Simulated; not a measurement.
# WS2: notebook, part 2 of 2

### 3 Relaxation of cell and atoms, r2SCAN

input.yaml reads:

```yaml
crystal:
  lattice:
    - [3.1831225544, 0.0, 0.0]
    - [-1.5915612772, 2.7566649955, 0.0]
    - [0.0, 0.0, 35.1805582101]
  atoms:
    - { symbol: W, position: [0.3333333333, 0.6666666667, 0.59231661] }
    - { symbol: W, position: [0.3333333333, 0.6666666667, 0.2234] }
    - { symbol: W, position: [0.6666666667, 0.3333333333, 0.7766] }
    - { symbol: W, position: [0.6666666667, 0.3333333333, 0.40768339] }
    - { symbol: S, position: [0.3333333333, 0.6666666667, 0.82114964] }
    - { symbol: S, position: [0.3333333333, 0.6666666667, 0.45202369] }
    - { symbol: S, position: [0.6666666667, 0.3333333333, 0.63662107] }
    - { symbol: S, position: [0.6666666667, 0.3333333333, 0.26774184] }
    - { symbol: S, position: [0.3333333333, 0.6666666667, 0.73225816] }
    - { symbol: S, position: [0.3333333333, 0.6666666667, 0.36337893] }
    - { symbol: S, position: [0.6666666667, 0.3333333333, 0.54797631] }
    - { symbol: S, position: [0.6666666667, 0.3333333333, 0.17885036] }
hamiltonian:
  xc: r2scan
  pseudopotentials: { kind: paw }
kpoints:
  mp_grid: { grid: [10, 10, 1] }
scf:
  occupations: { method: fermi_dirac, width: 0.05 }
output:
  forces: true
  stress: true
  eigenvalues: true
relax:
  f_tol: 0.01
  max_steps: 40
  cell: { stress_tol: 0.05 }
```

Potentials or basis: built-in PAW.

Started as:

```sh
dft run input.yaml --threads 4 --pin off --max-ram 11264MiB --backend cpu --events-out ev --progress --plain --runs-dir out
```

Run time: 2.2 min. Hardware: 4 threads of Intel Xeon at 2.50GHz (Skylake/Cascade Lake), shared host; peak memory 1.6 GiB.

Results (log left out):

| Property | Result |
| --- | --- |
| Free energy | -48846.5736 eV |
| Relaxed volume | 25.80 Å³/atom |
| Relaxed cell | a = 3.182 Å, b = 3.182 Å, c = 35.312 Å, α = 90.00°, β = 90.00°, γ = 120.00° |
| Space group after relaxing (to 0.05 Å) | P-3m1 (No. 164) |
| Energy gained by relaxing | 0.2 meV/atom |
| Ionic steps | 5 |
| Largest force after relaxing | 0.003 eV/Å |
| Band gap on the k mesh | 1.58 eV, indirect (least direct gap 2.24 eV) |

Forces in eV/Å, atoms in the order of the input:
```
W    0.000  0.000  0.000
W    0.000  0.000 -0.001
W    0.000  0.000  0.001
W    0.000  0.000  0.000
S    0.000  0.000 -0.003
S    0.000  0.000  0.000
S    0.000  0.000  0.000
S    0.000  0.000 -0.002
S    0.000  0.000  0.002
S    0.000  0.000  0.000
S    0.000  0.000  0.000
S    0.000  0.000  0.003
```

The path:
```
step  energy change (eV)  largest force (eV/Å)  volume (Å³)
   1              0.0000                0.1679       308.70
   2             -0.0014                0.0912       309.54
   3             -0.0021                0.0056       309.25
   4             -0.0021                0.0031       309.57
   5             -0.0022                0.0031       309.57
```

Final structure:
```xyz
12
Lattice="3.1817 0.0000 0.0000 -1.5908 2.7554 0.0000 0.0000 0.0000 35.3122" Properties=species:S:1:pos:R:3 pbc="T T T"
W     0.0000    1.8369   20.9215
W     0.0000    1.8369    7.8567
W     1.5908    0.9185   27.4555
W     1.5908    0.9185   14.3907
S     0.0000    1.8369   29.0145
S     0.0000    1.8369   15.9501
S     1.5908    0.9185   22.4810
S     1.5908    0.9185    9.4163
S     0.0000    1.8369   25.8959
S     0.0000    1.8369   12.8313
S     1.5908    0.9185   19.3621
S     1.5908    0.9185    6.2977
```

Levels at points of the mesh, in eV from the valence-band top:
| k point | band 48 | band 49 | band 50 | band 51 | band 52 | band 53 | band 54 | band 55 | band 56 | band 57 |
| --- | --- | --- | --- | --- | --- | --- | --- | --- | --- | --- |
| (0.00, 0.00, 0.00) | -2.03 | -0.74 | -0.47 | -0.19 | 0.00 | 2.61 | 2.61 | 2.61 | 2.61 | 2.61 |
| (0.00, -0.50, 0.00) | -1.86 | -1.48 | -1.46 | -1.43 | -1.41 | 2.52 | 2.53 | 2.54 | 2.54 | 2.92 |

Caveat: the plane-wave basis is chosen anew once the cell has moved, so the energies of steps on either side of that aren't comparable; spin-orbit coupling is left out, which moves the levels of the heavy elements; the PAW data sets come from PBE, with cores solved anew for the run's functional, which leaves a small shift of forces and pressure. r2SCAN opens gaps a little over a GGA but as a rule still falls short of measured ones.

### 4 Relaxation of cell and atoms, LDA

input.yaml, as its differences from that of step 3:

```diff
@@ -19,3 +19,3 @@
 hamiltonian:
-  xc: r2scan
+  xc: lda
   pseudopotentials: { kind: paw }
@@ -29,2 +29,6 @@
   eigenvalues: true
+  write_density: true
+  write_potential: true
+  elf: true
+  volumetric_format: npy
 relax:
```

Started as:

```sh
dft run input.yaml --threads 4 --pin off --max-ram 11264MiB --backend cpu --events-out ev --progress --plain --runs-dir out
```

Run time: 1.8 min. Hardware: 4 threads of Intel Xeon at 2.50GHz (Skylake/Cascade Lake), shared host; peak memory 0.89 GiB.

It converged, with:

- Free energy: -47486.6561 eV
- Relaxed volume: 23.52 Å³/atom
- Relaxed cell: a = 3.126 Å, b = 3.126 Å, c = 33.355 Å, α = 90.00°, β = 90.00°, γ = 120.00°
- Space group after relaxing (to 0.05 Å): P-3m1 (No. 164)
- Energy gained by relaxing: 19.8 meV/atom
- Ionic steps: 6
- Largest force after relaxing: 0.007 eV/Å
- Band gap on the k mesh: 1.06 eV, indirect (least direct gap 2.24 eV)

Forces in eV/Å, atoms in the order of the input:
```
W    0.000  0.000  0.003
W    0.000  0.000  0.002
W    0.000  0.000 -0.002
W    0.000  0.000 -0.003
S    0.000  0.000  0.005
S    0.000  0.000 -0.002
S    0.000  0.000  0.004
S    0.000  0.000  0.007
S    0.000  0.000 -0.007
S    0.000  0.000 -0.004
S    0.000  0.000  0.002
S    0.000  0.000 -0.005
```

Step by step:
```csv
step,energy change (eV),largest force (eV/Å),volume (Å³)
1,0.0000,0.5390,308.70
2,-0.2090,0.1583,291.71
3,-0.2369,0.0259,282.88
4,-0.2396,0.0067,282.51
5,-0.2397,0.0066,282.28
6,-0.2371,0.0071,282.28
```

Final structure:
```xyz
12
Lattice="3.1260 0.0000 0.0000 -1.5630 2.7072 0.0000 0.0000 0.0000 33.3549" Properties=species:S:1:pos:R:3 pbc="T T T"
W     0.0000    1.8048   19.7105
W     0.0000    1.8048    7.5606
W     1.5630    0.9024   25.7943
W     1.5630    0.9024   13.6443
S     0.0000    1.8048   27.3540
S     0.0000    1.8048   15.2065
S     1.5630    0.9024   21.2728
S     1.5630    0.9024    9.1229
S     0.0000    1.8048   24.2319
S     0.0000    1.8048   12.0821
S     1.5630    0.9024   18.1484
S     1.5630    0.9024    6.0008
```

Levels at points of the mesh, in eV from the valence-band top:
| k point | band 48 | band 49 | band 50 | band 51 | band 52 | band 53 | band 54 | band 55 | band 56 | band 57 |
| --- | --- | --- | --- | --- | --- | --- | --- | --- | --- | --- |
| (0.00, 0.00, 0.00) | -1.84 | -1.15 | -0.61 | -0.23 | 0.00 | 2.38 | 2.38 | 2.38 | 2.38 | 2.39 |
| (0.00, -0.50, 0.00) | -1.69 | -1.69 | -1.62 | -1.56 | -1.53 | 2.40 | 2.41 | 2.43 | 2.44 | 2.66 |

Caveat: the plane-wave basis is chosen anew once the cell has moved, so the energies of steps on either side of that aren't comparable; spin-orbit coupling is left out, which moves the levels of the heavy elements; the PAW data sets come from PBE, with cores solved anew for the run's functional, which leaves a small shift of forces and pressure.

### 5 Relaxation of cell and atoms, PBE

input.yaml, as its differences from that of step 4:

```diff
@@ -19,3 +19,3 @@
 hamiltonian:
-  xc: lda
+  xc: pbe
   pseudopotentials: { kind: paw }
@@ -29,6 +29,2 @@
   eigenvalues: true
-  write_density: true
-  write_potential: true
-  elf: true
-  volumetric_format: npy
 relax:
```

Potentials or basis: built-in PAW.

Started as:

```sh
dft run input.yaml --threads 4 --pin off --max-ram 11264MiB --backend cpu --events-out ev --progress --plain --runs-dir out
```

Standard output:

```text
Warning: RAYON_NUM_THREADS=4 ignored (pool sized by the plan → 4); use --threads N
Engine: dft, x86_64-unknown-linux-gnu
Pseudopotentials: kind: paw
Pseudopotential: W, paw, valence charge 14, recommended cutoff 420 eV (normal), W.paw
Pseudopotential: S, paw, valence charge 6, recommended cutoff 420 eV (normal), S.paw
Functional definition: PBE
  parameter kappa = 0.804
  parameter beta = 0.06672455060314922
  exchange = pbe_x(kappa = kappa, mu = beta*pi^2/3)
  correlation = pbe_c(beta = beta)
Crystal: 12 atoms, lattice volume = 308.702 Å³
Basis set: ecut = 420 eV, 6081 PW (Γ), exchange–correlation on 48×48×480 points (8 copies of the dense FFT grid, shifted against one another)
Bands: 64, of which v1, the nominal top of the filled ones, is band 52 counted from 1 (51 counted from 0)
Symmetry: 12 space group operations
Space group: P-3m1 (ITA 164), of the structure as read, at distance tolerance 6.8e-5 Å
[... 214 lines left out ...]
--- Relaxed structure (9 steps of the walk, 9 accepted, 1 SCFs on fresh bases) ---
  F+E_penalty+E_count = -48765.76171017 eV   max|allowed force component| = 1.078e-3 eV/Å   (the final SCF, on the basis selected at the relaxed cell)
  cell:  # Å, volume = 332.9630 Å³
    - [3.18782184531337, -7.498554962422984e-33, 1.1126888008756687e-32]
    - [-1.593910922656685, 2.7607347007803655, -2.473585889388029e-33]
    - [9.356928176863792e-33, 2.1253594001733497e-31, 37.8335602172675]
  atoms:
    - { symbol: W, position: [0.3333333333333333, 0.6666666666666666, 0.5975024700429377] }
    - { symbol: W, position: [0.3333333333333333, 0.6666666666666666, 0.20710910617713624] }
    - { symbol: W, position: [0.6666666666666666, 0.3333333333333333, 0.7928908938228635] }
    - { symbol: W, position: [0.6666666666666666, 0.3333333333333333, 0.4024975299570622] }
    - { symbol: S, position: [0.3333333333333333, 0.6666666666666666, 0.8344161039514076] }
    - { symbol: S, position: [0.3333333333333333, 0.6666666666666666, 0.44402246654506766] }
    - { symbol: S, position: [0.6666666666666666, 0.3333333333333333, 0.6390274613778338] }
    - { symbol: S, position: [0.6666666666666666, 0.3333333333333333, 0.24863567451104823] }
    - { symbol: S, position: [0.3333333333333333, 0.6666666666666666, 0.7513643254889517] }
    - { symbol: S, position: [0.3333333333333333, 0.6666666666666666, 0.3609725386221659] }
    - { symbol: S, position: [0.6666666666666666, 0.3333333333333333, 0.5559775334549323] }
    - { symbol: S, position: [0.6666666666666666, 0.3333333333333333, 0.1655838960485923] }
```

Run time: 2.6 min. Hardware: 4 threads of Intel Xeon at 2.50GHz (Skylake/Cascade Lake), shared host; peak memory 1 GiB.

Results:

```yaml
Free_energy: -48765.7617 eV
Relaxed_volume: 27.75 Å³/atom
Relaxed_cell: a = 3.188 Å, b = 3.188 Å, c = 37.834 Å, α = 90.00°, β = 90.00°, γ = 120.00°
Space_group_after_relaxing_to_0.05_Å: P-3m1 (No. 164)
Energy_gained_by_relaxing: 5.1 meV/atom
Ionic_steps: 10
Band_gap_on_the_k_mesh: 1.83 eV, indirect (least direct gap 2.14 eV)
```

Step by step:
| step | energy change (eV) | largest force (eV/Å) | volume (Å³) |
| --- | --- | --- | --- |
| 1 | 0.0000 | 0.2322 | 308.70 |
| 2 | -0.0398 | 0.0648 | 317.91 |
| 3 | -0.0505 | 0.0605 | 321.47 |
| 4 | -0.0541 | 0.0974 | 329.75 |
| 5 | -0.0570 | 0.0251 | 329.74 |
| 6 | -0.0573 | 0.0055 | 331.14 |
| 7 | -0.0573 | 0.0025 | 332.50 |
| 8 | -0.0573 | 0.0017 | 332.83 |
| 9 | -0.0573 | 0.0007 | 332.96 |
| 10 | -0.0613 | 0.0011 | 332.96 |

Final structure:
```
W S
1.0
     3.18782    0.00000    0.00000
    -1.59391    2.76073    0.00000
     0.00000    0.00000   37.83356
W S
4 8
Cartesian
  0.0000 1.8405 22.6056
  0.0000 1.8405 7.8357
  1.5939 0.9202 29.9979
  1.5939 0.9202 15.2279
  0.0000 1.8405 31.5689
  0.0000 1.8405 16.7990
  1.5939 0.9202 24.1767
  1.5939 0.9202 9.4068
  0.0000 1.8405 28.4268
  0.0000 1.8405 13.6569
  1.5939 0.9202 21.0346
  1.5939 0.9202 6.2646
```

Caveat: the plane-wave basis is chosen anew once the cell has moved, so the energies of steps on either side of that aren't comparable; spin-orbit coupling is left out, which moves the levels of the heavy elements.

### 6 Overview

```csv
level,cutoff (eV),gap on the mesh (eV),relaxed volume (Å³/atom),largest force (eV/Å)
PBEsol,420,1.32,24.73,0.01
r2SCAN,500,1.58,25.80,-
LDA,420,1.06,23.52,0.01
PBE,420,1.83,27.75,-
```

Alike in all rows: task relaxation of cell and atoms; potentials or basis built-in PAW; no spin polarisation; cell relaxed; k mesh 10 × 10 × 1; smearing fermi-dirac 0.05 eV.

Caveats: the plane-wave basis is chosen anew once the cell has moved, so the energies of steps on either side of that aren't comparable; spin-orbit coupling is left out, which moves the levels of the heavy elements; the PAW data sets come from PBE, with cores solved anew for the run's functional, which leaves a small shift of forces and pressure (some runs).

Total energies depend on the potentials used, so only differences within one code and one set of settings carry meaning.
